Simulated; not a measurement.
Crystal: MnSe.

```xyz
2
Lattice="0.0000 2.7343 2.7343 2.7343 0.0000 2.7343 2.7343 2.7343 0.0000" Properties=species:S:1:pos:R:3 pbc="T T T"
Se    2.7343    2.7343    2.7343
Mn    0.0000    0.0000    0.0000
```

The cell is a database's computed one.

Base run:

```yaml
Program: an electronic-structure code
Functional: PBEsol
Potentials_or_basis: built-in PAW
Cutoff: "420 eV (not typed: the program's choice for these potentials)"
k_mesh: 8 × 8 × 8
Occupations: fermi-dirac, width 0.05 eV
Spin: collinear spin, ferromagnetic start
Starting_moments: "[0.0, 4.0] μB"
Hubbard_terms: Mn d U = 4 eV
```

Its results: band gap on the k mesh 0.12 eV, indirect (least direct gap 1.91 eV); pressure 0.3 GPa; net moment 5.00 μB per cell; site moments Se +0.08; Mn +4.57 μB.

Problem. After a change of settings the same cell gave: band gap on the k mesh none (metal or under the smearing width); pressure -1.5 GPa; net moment 4.99 μB per cell; site moments Se +0.12; Mn +4.50 μB. Which change was it?
A. hubbard terms from Mn d U = 4 eV to none; hubbard projectors from ortho-atomic (the default) to none
B. hubbard terms from Mn d U = 4 eV to Mn d U = 5 eV
C. hubbard terms from Mn d U = 4 eV to Mn d U = 2 eV

Solution. C.

Caveats: the magnetic or orbital state may not be the lowest; a cell with one magnetic atom can't hold antiferromagnetic order, which such compounds often take; the PAW data sets come from PBE, with cores solved anew for the run's functional, which leaves a small shift of forces and pressure.

Wall-clock times with 2 atoms in the input: PBEsol+U band structure (7 runs), 6.4 to 8.1 s each; PBEsol band structure, 7.5 s. They ran on 2 threads of Arm Neoverse V1. Launch command: `dft run input.yaml --threads 2 --pin off --max-ram 5632MiB --backend cpu --events-out ev --progress --plain --runs-dir out`. The times give a sense of scale, and aren't a controlled comparison. The hosts were shared, and the program was a development build.
